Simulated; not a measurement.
AsP:

```
As P
1.0
     1.84263    1.06384    3.32627
    -1.84263    1.06384    3.32627
     0.00000   -2.12769    3.32627
As P
1 1
Cartesian
  0.0000 0.0000 7.7089
  0.0000 0.0000 2.2700
```

The cell comes from a database or a generator and needn't be the stable form of this composition.

Base run:

| Quantity | Value |
| --- | --- |
| Program | unnamed code |
| Functional | HSE06 form with a typed share of exact exchange |
| Potentials or basis | built-in PAW |
| Cutoff | 420 eV (not typed: the program's choice for these potentials) |
| k mesh | 5 × 5 × 5 |
| Occupations | fermi-dirac, width 0.05 eV |
| Spin | no spin polarisation |

Its results: band gap on the k mesh 0.40 eV, indirect (least direct gap 0.93 eV); pressure -3.1 GPa; largest force 0.481 eV/Å.

After a change of settings the same cell gave: band gap on the k mesh 0.46 eV, indirect (least direct gap 0.99 eV); pressure -3.4 GPa; largest force 0.515 eV/Å. Which change was it?
A. screening (1/å) from 0.3 to 0.2; share of exact exchange from 0.25 to 0.4
B. screening (1/å) from 0.3 to 0.2
C. screening (1/å) from 0.3 to 0.2; share of exact exchange from 0.25 to 0.5

B.

Caveats: odd divisions of the mesh miss points on the zone boundary, where band edges often lie, so the gap on the mesh can be too wide; the PAW data sets come from PBE, with cores solved anew for the run's functional, which leaves a small shift of forces and pressure; the thresholds are loose for stress.

Run times: 6 timed runs behind this (inputs of 2 atoms) took 9.2 to 12 s of wall time each (median 10 s), on 2 threads of Intel Xeon 6975P-C (Granite Rapids). Launch command: `dft run input.yaml --threads 2 --pin off --max-ram 5632MiB --backend cpu --events-out ev --progress --plain --runs-dir out`. The hosts were shared with other jobs. The program was a development build.
